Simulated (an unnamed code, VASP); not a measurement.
**GaP (F-43m) in two plane-wave programs**

Wanted: the spread between two codes on one cell, functional and k mesh. Of the first pair: The cell is taken from a series of runs on this material, whose earlier steps may have relaxed, scaled, displaced or heated it; both programs get it as it stands.

Calculated with the unnamed code; plane waves, with VASP 6.6.1 beside it; PBE.

### Step 1. Starting point

The structure is cubic, space group F-43m (No. 216). The conventional cell has a = 5.505 Å, b = 5.505 Å, c = 5.505 Å, α = 90.00°, β = 90.00°, γ = 90.00°. Nearest to Ga lie 4 P at 2.38 Å. Nearest to P lie 4 Ga at 2.38 Å. Farther neighbours are not listed.

### Step 2. The unnamed code: single point, PBE, pair 1

The unnamed code runs on its default PAW (the set named soft_2) files.

With cell and atoms fixed, the geometry can't cause a difference; cores, projectors, grids and the points listed under the comparison can.

Contents of input.yaml:

```yaml
crystal:
  lattice:
    - [0.0, 2.7525642406, 2.7525642406]
    - [2.7525642406, 0.0, 2.7525642406]
    - [2.7525642406, 2.7525642406, 0.0]
  atoms:
    - { symbol: Ga, position: [0.0, 0.0, 0.0] }
    - { symbol: P, position: [0.7500000001, 0.7500000001, 0.7499999998] }
basis:
  ecutwfc: 420.0
  ecutrho_ratio: 4
  xc_grid: 2
  precision: f64
hamiltonian:
  pseudopotentials: { kind: paw }
scf:
  max_iter: 120
  self_checks: high
  occupations: { method: fixed }
kpoints:
  mp_grid: { grid: [7, 7, 7] }
  band_path: { path: [VBM, CBM], npoints: 1 }
checkpoint:
  write: "../edges.run"
  compress: false
  write_wavefunctions: true
  write_every: 100000
```

Command:

```
$ dft run input.yaml --threads 2 --pin off --max-ram 4710MiB --backend cpu --events-out ev --progress --plain --runs-dir out
```

Numbers of over 12 decimals in the logs are rounded to 6 here.

Output:

```text
Engine: dft, aarch64-unknown-linux-gnu
Pseudopotentials: kind: paw
Pseudopotential: Ga, paw, valence charge 13, recommended cutoff 420 eV (normal), Ga.paw
Pseudopotential: P, paw, valence charge 5, recommended cutoff 420 eV (normal), P.paw
Functional definition: PBE
  parameter kappa = 0.804
  parameter beta = 0.066725
  exchange = pbe_x(kappa = kappa, mu = beta*pi^2/3)
  correlation = pbe_c(beta = beta)
Crystal: 2 atoms, lattice volume = 41.710 Å³
Basis set: ecut = 420 eV, 869 PW (Γ), exchange–correlation on 54×54×54 points (8 copies of the dense FFT grid, shifted against one another)
Bands: 13, of which v1, the nominal top of the filled ones, is band 9 counted from 1 (8 counted from 0)
Symmetry: 24 space group operations
Space group: F-43m (ITA 216), of the structure as read, at distance tolerance 3.5e-5 Å
k-points: 20 of 343 (time reversal used)
Non-local potential: Ga, projectors of the file, l = 0: 2, l = 1: 2, l = 2: 3, l = 3: 1
Non-local potential: P, projectors of the file, l = 0: 2, l = 1: 2, l = 2: 2
PAW form: soft (Blöchl's): semilocal exchange-correlation on the pseudo side does not see the compensation charge
PAW one-centre angular grid: Ga, 590 points (default); XC on 64 Gauss nodes
PAW one-centre angular grid: P, 110 points (default); XC on 64 Gauss nodes
Initial density: superposition of atomic densities (neutral atoms: chi_scale 0, normalization atom), corrected by the library's trained network
Initial wavefunctions: pseudopotential atomic-orbital guess
Functional: x = pbe(κ = 0.804, μ = 0.219515), c = pbe(β = 0.066725)
SCF iter   1: F=—  HF=-4539.554579 eV  |F-HF|=—  |Δ(HF+E_count)|=         —  Δρ=1.50e-3  dr2=1.26e-3  ethr=1.77e-3  ⟨swp⟩=5.0  Hψ=1372  notcnv=0  defer=35
preconditioner: auto → none  [insulator: Δε(μ)=1.580 eV  Ē_g=15.380 eV  n_scr=14 (ndim 8)  ℏωp=24.4 eV  f_vac=0.016  ε∞_Penn≈3.5]
SCF iter   2: F=—  HF=-4539.553857 eV  |F-HF|=—  |Δ(HF+E_count)|=   7.22e-4  Δρ=1.14e-3  dr2=3.99e-4  ethr=7.00e-6  ⟨swp⟩=2.7  Hψ=680  notcnv=0  defer=38
SCF iter   3: F=—  HF=-4539.553699 eV  |F-HF|=—  |Δ(HF+E_count)|=   1.58e-4  Δρ=3.54e-4  dr2=4.92e-5  ethr=2.22e-6  ⟨swp⟩=2.0  Hψ=485  notcnv=0  defer=35
SCF iter   4: F=—  HF=-4539.553747 eV  |F-HF|=—  |Δ(HF+E_count)|=   4.81e-5  Δρ=1.12e-4  dr2=3.72e-6  ethr=2.73e-7  ⟨swp⟩=2.8  Hψ=467  notcnv=0  defer=34
SCF iter   5: F=—  HF=-4539.553749 eV  |F-HF|=—  |Δ(HF+E_count)|=   2.24e-6  Δρ=2.88e-5  dr2=3.61e-7  ethr=2.07e-8  ⟨swp⟩=2.0  Hψ=437  notcnv=0  defer=35
SCF iter   6: F=-4539.553750 eV  HF=-4539.553750 eV  |F-HF|=2.68e-8  |Δ(HF+E_count)|=   4.24e-7  Δρ=9.33e-6  dr2=2.26e-8  ethr=5.56e-10  ⟨swp⟩=7.1  Hψ=1439  notcnv=0
SCF 1 converged in 6 iterations: F = -4539.553750 eV  dr2 = 2.26e-8
  greatest PAW one-centre occupation: 0.994 electrons in one spin orbital (limit 2), on the Ga atom at site 0 (counted from 0), in its partial waves of l = 2
NSCF: frozen V_eff on 16 k-points
NSCF: frozen V_eff on 16 k-points
[...]
SCF converged after 6 iterations
Free energy (F): -4539.553750 eV
Harris-Foulkes:  -4539.553750 eV  (|F-HF|=2.68e-8)
Internal energy: -4539.553750 eV  (E = F + TS)
E sigma→0 (E₀):  -4539.553750 eV
Fermi energy:    6.715268 eV
--- Per-component energies (eV) ---
  E_band       = -63.672335
  E_kinetic    = 185.406448
  E_local      = -2220.481550  (includes V_loc(G=0)·N_el)
  E_nonlocal   = 458.840788
  E_hartree    = 1025.186434
  E_xc         = -130.312014
  E_vxc        = -118.411888  (∫ρ·V_xc dr)
  E_paw        = -2558.574462  (= ΣΔE_a)
  E_vpaw       = -419.392973  (= ΣTr[D̂ρ^β])
  E_aug_tail   = -0.000086  (compensation charges beyond the density's cutoff)
  E_ewald      = -1299.619308
  E_smearing   = -0.000000  (= −TS)
  E_closure    = -0.000000  (closes the sum)
  Σ components = -4539.553750   (vs F -4539.553750, Δ=0.00e0)
--- Band table (eV; the first three rows and the last of 20) ---
  k-point 0: bands = [... 5 lower, -5.5560, 6.7153, 6.7153, 6.7153, 8.2974, 10.6059, 10.6059, 10.6059]
  k-point 1: bands = [... 5 lower, -5.3030, 4.7739, 6.4402, 6.4402, 9.0148, 11.0244, 11.0244, 11.3230]
  k-point 2: bands = [... 5 lower, -4.6027, 2.3252, 5.9712, 5.9712, 8.6547, 11.4983, 11.4983, 13.4722]
  k-point 19: bands = [... 5 lower, -2.7472, 0.3539, 2.9886, 4.0322, 10.2318, 11.9459, 12.9993, 13.7024]
```

Wall time 2 s (2 threads of Arm Neoverse V1, shared host); peak memory 0.28 GiB.

The column dr2 measures how far the density is from self-consistency, as an energy; F and HF (Harris–Foulkes) agree once it is small.

### Step 3. VASP: single point, PBE, pair 1

The same cell, functional and mesh now go to VASP, with its own data sets.

Lines of VASP's logs that name or quote its potential files are left out.

Contents of INCAR:

```
SYSTEM = GaP
PREC = Accurate
ENCUT = 400
EDIFF = 1E-06
NELM = 120
ISMEAR = 0
SIGMA = 0.01
LREAL = .FALSE.
ALGO = Normal
GGA = PE
NBANDS = 15
LORBIT = 11
LWAVE = .FALSE.
LCHARG = .FALSE.
ISIF = 2
LASPH = .TRUE.
GGA_COMPAT = .FALSE.
EFERMI = MIDGAP
KPAR = 8
```

Contents of POSCAR:

```
GaP
1.0
    0.0000000000      2.7525642406      2.7525642406
    2.7525642406      0.0000000000      2.7525642406
    2.7525642406      2.7525642406      0.0000000000
Ga P
1 1
Direct
    0.0000000000      0.0000000000      0.0000000000
    0.7500000000      0.7500000000      0.7500000000
```

Contents of KPOINTS:

```
Automatic mesh
0
Gamma
7 7 7
0 0 0
```

The projector-augmented-wave data sets are Ga_d and P (PBE family, release 64).

Command:

```
$ mpirun -np 8 vasp_std
```

Output:

```text
[banner, memory and clock lines left out]
running    8 mpi-ranks, on    1 nodes
 distrk:  each k-point on    1 cores,    8 groups
 distr:  one band on    1 cores,    1 groups

 POSCAR found type information on POSCAR GaP
 POSCAR found :  2 types and       2 ions
|                                                                             |
|           W    W    AA    RRRRR   N    N  II  N    N   GGGG   !!!           |
|           W    W   A  A   R    R  NN   N  II  NN   N  G    G  !!!           |
|           W    W  A    A  R    R  N N  N  II  N N  N  G       !!!           |
|           W WW W  AAAAAA  RRRRR   N  N N  II  N  N N  G  GGG   !            |
|           WW  WW  A    A  R   R   N   NN  II  N   NN  G    G                |
|           W    W  A    A  R    R  N    N  II  N    N   GGGG   !!!           |
|                                                                             |
|     For optimal performance we recommend to set                             |
|       NCORE = 2 up to number-of-cores-per-socket                            |
|     NCORE specifies how many cores store one orbital (NPAR=cpu/NCORE).      |
|     This setting can greatly improve the performance of VASP for DFT.       |
|     The default, NCORE=1 might be grossly inefficient on modern             |
|     multi-core architectures or massively parallel machines. Do your        |
|     Unfortunately you need to use the default for GW and RPA                |
|     calculations (for HF NCORE is supported but not extensively tested      |
|     yet).                                                                   |
|                                                                             |

 LDA part: xc-table for (Slater+PW92), standard interpolation
 POSCAR, INCAR and KPOINTS ok, starting setup
 FFT: planning ... GRIDC
 FFT: planning ... GRID_SOFT
 FFT: planning ... GRID
 WAVECAR not read
 entering main loop
       N       E                     dE             d eps       ncg     rms          rms(c)
DAV:   1     0.723827062303E+02    0.72383E+02   -0.81532E+03   616   0.149E+03
DAV:   2    -0.374604037141E+01   -0.76129E+02   -0.73159E+02   635   0.280E+02
DAV:   3    -0.929226901879E+01   -0.55462E+01   -0.55231E+01   768   0.639E+01
DAV:   4    -0.938089221724E+01   -0.88623E-01   -0.88594E-01   693   0.865E+00
DAV:   5    -0.938265840569E+01   -0.17662E-02   -0.17661E-02   811   0.106E+00    0.411E+00
DAV:   6    -0.914467060283E+01    0.23799E+00   -0.40142E-01   914   0.107E+01    0.270E+00
DAV:   7    -0.911980577839E+01    0.24865E-01   -0.92097E-02   755   0.206E+00    0.109E+00
DAV:   8    -0.912022743108E+01   -0.42165E-03   -0.13473E-02   761   0.146E+00    0.171E-01
DAV:   9    -0.912064023710E+01   -0.41281E-03   -0.13806E-03   728   0.539E-01    0.874E-02
DAV:  10    -0.912071271706E+01   -0.72480E-04   -0.11064E-04   924   0.110E-01    0.437E-02
DAV:  11    -0.912078763622E+01   -0.74919E-04   -0.10489E-04   656   0.873E-02    0.536E-03
DAV:  12    -0.912078730761E+01    0.32860E-06   -0.29944E-06   739   0.230E-02
   1 F= -.91207873E+01 E0= -.91207873E+01  d E =0.000000E+00
```

OUTCAR, selected parts (step 3):

```text
ion  position               nearest neighbor table
   1  0.000  0.000  0.000-   2 2.38   2 2.38   2 2.38   2 2.38
   2  0.750  0.750  0.750-   1 2.38   1 2.38   1 2.38   1 2.38

  LATTYP: Found a face centered cubic cell.
 ALAT       =     5.5051284812

 Subroutine GETGRP returns: Found 24 space group operations
 (whereof 24 operations were pure point group operations)

The static configuration has the point symmetry T_d .

 Found     20 irreducible k-points:

   k-points           NKPTS =     20   k-points in BZ     NKDIM =     20   number of bands    NBANDS=     15

   dimension x,y,z NGX =    28 NGY =   28 NGZ =   28
   dimension x,y,z NGXF=    56 NGYF=   56 NGZF=   56

   ENCUT  =  400.0 eV  29.40 Ry    5.42 a.u.   6.35  6.35  6.35*2*pi/ulx,y,z

   NELECT =      18.0000    total number of electrons

 k-points in reciprocal lattice and weights: Automatic mesh
   0.00000000  0.00000000  0.00000000       0.003
   0.14285714  0.00000000  0.00000000       0.023
   0.28571429  0.00000000  0.00000000       0.023
   0.42857143  0.00000000  0.00000000       0.023
   0.14285714  0.14285714  0.00000000       0.017
   0.28571429  0.14285714  0.00000000       0.070
   0.42857143  0.14285714  0.00000000       0.070
  -0.42857143  0.14285714  0.00000000       0.070
  -0.28571429  0.14285714  0.00000000       0.070
[...]
-0.42857143  0.42857143  0.14285714       0.070
  -0.28571429  0.42857143  0.14285714       0.070

 average (electrostatic) potential at core
       1 -65.6524       2 -83.6809

 E-fermi :   5.1430

 k-point     1 :       0.0000    0.0000    0.0000
  band No.  band energies     occupation
    ...
      5     -10.0601      2.00000
      6      -7.9177      2.00000
      7       4.3536      2.00000
      8       4.3536      2.00000
      9       4.3536      2.00000
     10       5.9325      0.00000
     11       8.2480      0.00000
     12       8.2480      0.00000
     13       8.2480      0.00000
     14      13.0308      0.00000
    ...

 k-point     2 :       0.1429    0.0000    0.0000
  band No.  band energies     occupation
    ...
      5     -10.0602      2.00000
      6      -7.6647      2.00000
      7       2.4114      2.00000
      8       4.0785      2.00000
      9       4.0785      2.00000
     10       6.6509      0.00000
     11       8.6674      0.00000
     12       8.6674      0.00000
     13       8.9653      0.00000
     14      13.3987      0.00000
    ...

 k-point     3 :       0.2857    0.0000    0.0000
  band No.  band energies     occupation
    ...
      5     -10.0583      2.00000
      6      -6.9645      2.00000
      7      -0.0366      2.00000
      8       3.6098      2.00000
      9       3.6098      2.00000
     10       6.2912      0.00000
     11       9.1428      0.00000
     12       9.1428      0.00000
     13      11.1153      0.00000
     14      13.5084      0.00000
    ...

  Total       -0.0551972     -0.0551972     -0.0551972      0.0000000      0.0000000     -0.0000000
  in kB       -2.1202413     -2.1202413     -2.1202413      0.0000000      0.0000000     -0.0000000
  external PRESSURE =      -2.1202413 kB  Pullay stress =       0.0000000 kB

  energy-cutoff  :      400.00
  volume of cell :       41.71
      direct lattice vectors                 reciprocal lattice vectors
     0.000000000  2.752564241  2.752564241    -0.181648803  0.181648803  0.181648803
     2.752564241  0.000000000  2.752564241     0.181648803 -0.181648803  0.181648803
     2.752564241  2.752564241  0.000000000     0.181648803  0.181648803 -0.181648803

 POSITION                                       TOTAL-FORCE (eV/Angst)
 -----------------------------------------------------------------------------------
      0.00000      0.00000      0.00000        -0.000000     -0.000000     -0.000000
      4.12885      4.12885      4.12885         0.000000      0.000000      0.000000
 -----------------------------------------------------------------------------------
    total drift:                               -0.000001     -0.000001     -0.000001

  FREE ENERGIE OF THE ION-ELECTRON SYSTEM (eV)
  ---------------------------------------------------
  free  energy   TOTEN  =        -9.1207873076 eV

  energy  without entropy=       -9.1207873076  energy(sigma->0) =       -9.12078731

 total charge
# of ion       s       p       d       tot
------------------------------------------
    1        0.859   0.817  10.006  11.682
    2        1.022   1.507   0.000   2.529
--------------------------------------------------
tot          1.881   2.324  10.006  14.211

[... 3 further parts left out ...]
```

The run ends at a pressure of -0.21 GPa.

### Step 4. Comparison

Known differences besides the potentials themselves: fixed occupations in the unnamed code, narrow Gaussian smearing in VASP; the cutoff is 420 eV in the unnamed code and 400 eV in VASP. Total energies have different zeros and are not compared.

Both answers:

```
              quantity  unnamed  VASP  difference
gap on the k mesh (eV)   1.582  1.579      +0.003
```

A gap on the mesh is an upper bound, since the band edges may lie between its points.

### Step 5. The unnamed code: relaxation, PBE

The two programs are compared at the cell with which this relaxation starts, whose forces are those of its first step. This pair takes another cell of the material, with 64 atoms against 2 for the pair before.

The structure compared here is the start of the unnamed-code relaxation; VASP solves that cell, so the two are compared at the walk's first step.

Contents of input.yaml:

```yaml
crystal:
  lattice:
    - [11.01025696, 0.0, 0.0]
    - [0.0, 0.0, -11.01025696]
    - [0.0, 11.01025696, 0.0]
  atoms:
    - { symbol: Ga, position: [0.0, 0.0, 0.0] }
    - { symbol: Ga, position: [0.0, 0.25, 0.25] }
    - { symbol: Ga, position: [0.25, 0.0, 0.25] }
    - { symbol: Ga, position: [0.25, 0.25, 0.0] }
    - { symbol: P, position: [0.125, 0.125, 0.125] }
    - { symbol: P, position: [0.125, 0.375, 0.375] }
    - { symbol: P, position: [0.375, 0.125, 0.375] }
    - { symbol: P, position: [0.375, 0.375, 0.125] }
    - { symbol: Ga, position: [0.0, 0.0, 0.5] }
    - { symbol: Ga, position: [0.0, 0.25, 0.75] }
    - { symbol: Ga, position: [0.25, 0.0, 0.75] }
    - { symbol: Ga, position: [0.25, 0.25, 0.5] }
    - { symbol: P, position: [0.125, 0.125, 0.625] }
    - { symbol: P, position: [0.125, 0.375, 0.875] }
    - { symbol: P, position: [0.375, 0.125, 0.875] }
    - { symbol: P, position: [0.375, 0.375, 0.625] }
    - { symbol: Ga, position: [0.0, 0.5, 0.0] }
    - { symbol: Ga, position: [0.0, 0.75, 0.25] }
    - { symbol: Ga, position: [0.25, 0.5, 0.25] }
    - { symbol: Ga, position: [0.25, 0.75, 0.0] }
    - { symbol: P, position: [0.125, 0.625, 0.125] }
    - { symbol: P, position: [0.125, 0.875, 0.375] }
    - { symbol: P, position: [0.375, 0.625, 0.375] }
    - { symbol: P, position: [0.375, 0.875, 0.125] }
    - { symbol: Ga, position: [0.0, 0.5, 0.5] }
    - { symbol: Ga, position: [0.0, 0.75, 0.75] }
    - { symbol: Ga, position: [0.25, 0.5, 0.75] }
    - { symbol: Ga, position: [0.25, 0.75, 0.5] }
    - { symbol: P, position: [0.125, 0.625, 0.625] }
    - { symbol: P, position: [0.125, 0.875, 0.875] }
    - { symbol: P, position: [0.375, 0.625, 0.875] }
    - { symbol: P, position: [0.375, 0.875, 0.625] }
    - { symbol: Ga, position: [0.5, 0.0, 0.0] }
    - { symbol: Ga, position: [0.5, 0.25, 0.25] }
    - { symbol: Ga, position: [0.75, 0.0, 0.25] }
    - { symbol: Ga, position: [0.75, 0.25, 0.0] }
    - { symbol: P, position: [0.625, 0.125, 0.125] }
    - { symbol: P, position: [0.625, 0.375, 0.375] }
    - { symbol: P, position: [0.875, 0.125, 0.375] }
    - { symbol: P, position: [0.875, 0.375, 0.125] }
    - { symbol: Ga, position: [0.5, 0.0, 0.5] }
    - { symbol: Ga, position: [0.5, 0.25, 0.75] }
    - { symbol: Ga, position: [0.75, 0.0, 0.75] }
    - { symbol: Ga, position: [0.75, 0.25, 0.5] }
    - { symbol: P, position: [0.625, 0.125, 0.625] }
    - { symbol: P, position: [0.625, 0.375, 0.875] }
    - { symbol: P, position: [0.875, 0.125, 0.875] }
    - { symbol: P, position: [0.875, 0.375, 0.625] }
    - { symbol: Ga, position: [0.5, 0.5, 0.0] }
    - { symbol: Ga, position: [0.5, 0.75, 0.25] }
    - { symbol: Ga, position: [0.75, 0.5, 0.25] }
    - { symbol: Ga, position: [0.75, 0.75, 0.0] }
    - { symbol: P, position: [0.625, 0.625, 0.125] }
    - { symbol: P, position: [0.625, 0.875, 0.375] }
    - { symbol: P, position: [0.875, 0.625, 0.375] }
    - { symbol: P, position: [0.875, 0.875, 0.125] }
    - { symbol: Ga, position: [0.5, 0.5, 0.5] }
    - { symbol: Ga, position: [0.5, 0.75, 0.75] }
    - { symbol: Ga, position: [0.75, 0.5, 0.75] }
    - { symbol: Ga, position: [0.75, 0.75, 0.5] }
    - { symbol: P, position: [0.625, 0.625, 0.625] }
    - { symbol: P, position: [0.625, 0.875, 0.875] }
    - { symbol: P, position: [0.875, 0.625, 0.875] }
    - { symbol: P, position: [0.875, 0.875, 0.625] }
basis:
  ecutwfc: 420.0
  ecutrho_ratio: 4
  xc_grid: 2
  fft_grid_basis: typed
  precision: f64
kpoints:
  mp_grid: { grid: [1, 1, 1], shift: [0.25, 0.25, 0.25] }
hamiltonian:
  pseudopotentials: { kind: paw }
scf:
  max_iter: 120
  self_checks: high
  occupations: { method: fixed }
relax:
  f_tol: 0.02
  max_steps: 80
output:
  forces: true
checkpoint:
  write: "../host.relax.run"
  compress: false
  write_wavefunctions: true
  write_every: 100000
```

Command:

```
$ dft run input.yaml --threads 2 --pin off --max-ram 4710MiB --backend cpu --events-out ev --progress --plain --runs-dir out
```

Output:

```text
[...]
Crystal: 64 atoms, lattice volume = 1334.727 Å³
Basis set: ecut = 420 eV, 26001 PW (Γ), exchange–correlation on 150×150×150 points (8 copies of the dense FFT grid, shifted against one another)
Bands: 352, of which v1, the nominal top of the filled ones, is band 288 counted from 1 (287 counted from 0)
Symmetry: 192 space group operations
k-points: 1
[...]
- { symbol: P, position: [0.375, 0.125, 0.875000] }
    - { symbol: P, position: [0.375, 0.375, 0.625] }
[...]
- { symbol: Ga, position: [0.5, 0.5, 0.5] }
    - { symbol: Ga, position: [0.5, 0.75, 0.75] }
    - { symbol: Ga, position: [0.75, 0.5, 0.75] }
    - { symbol: Ga, position: [0.75, 0.75, 0.5] }
    - { symbol: P, position: [0.625, 0.625, 0.625] }
    - { symbol: P, position: [0.625, 0.875000, 0.875000] }
    - { symbol: P, position: [0.875000, 0.625, 0.875000] }
    - { symbol: P, position: [0.875000, 0.875000, 0.625] }
[key lines of the parts left out:]
SCF converged after 4 iterations
Free energy (F): -145265.848081 eV
```

It took 1.9 min on 2 threads of Arm Neoverse V1, shared host; peak memory 2.6 GiB.

(Part 1 of 2 ends here.)

[Lines on the potential files, build, host, timing and source positions are cut from VASP's logs without a mark.]

[Logs are printed without paths, hosts, clocks, repeated set-up lines and the standing remarks that a program may print on its own settings, such as how far it seeks lower states.]

[Hosts, paths, dates, database ids (printed as entryN), source tags and the programs' standing remarks are cut or masked in the printed files.]

[VASP runs that did not converge can be left out without a line of their own.]
